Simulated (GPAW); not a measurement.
Here is a GPAW 26.7.0 calculation.

run.py

```python
from ase import Atoms
from ase.dft.bandgap import bandgap
from ase.io import write
from ase.units import GPa
from gpaw import GPAW, PW

atoms = Atoms(['Ta', 'Ru'],
              cell=[[1.654122, -2.341613, 0.0],
                    [1.654122, 2.341613, 0.0],
                    [0.0, 0.0, 4.162423]],
              scaled_positions=[[0.5, 0.5, 0.5],
                                [0.0, 0.0, 0.0]],
              pbc=True)

calc = GPAW(mode=PW(600),
            xc='RPBE',
            kpts={'size': (10, 10, 7), 'gamma': True},
            occupations={'name': 'fermi-dirac', 'width': 0.05},
            nbands=28,
            convergence={'density': 1e-05, 'energy': 1e-05},
            maxiter=150,
            txt='gpaw.txt')
atoms.calc = calc
energy = atoms.get_potential_energy()
forces = atoms.get_forces()
stress = atoms.get_stress()
calc.write('gs.gpw')
write('result.traj', atoms)
print(f'Energy: {energy:.6f} eV')
print('Forces (eV/A):')
print(forces.round(4))
print('Stress (GPa):', (stress / GPa).round(3))
print('Fermi level:', round(calc.get_fermi_level(), 4), 'eV')
print(f'Gap: {bandgap(calc)[0]:.4f} eV, direct: {bandgap(calc, direct=True)[0]:.4f} eV')
```

Potentials or basis: the program's PAW data sets (release 1.2.1) made for this functional, pw.

The run is started by

```sh
$ OMP_NUM_THREADS=1 python run.py
```

(1) Estimate the pressure.

(2) What does it give for the band gap on the k mesh?

## Answers

(1) 3.6 GPa.

(2) none (metal or under the smearing width).

Run time: the RPBE single point behind this (2 atoms in its input) took 40 s of wall time on one thread of Intel Xeon 6975P-C (Granite Rapids). The host was shared with other jobs, which can slow a run.
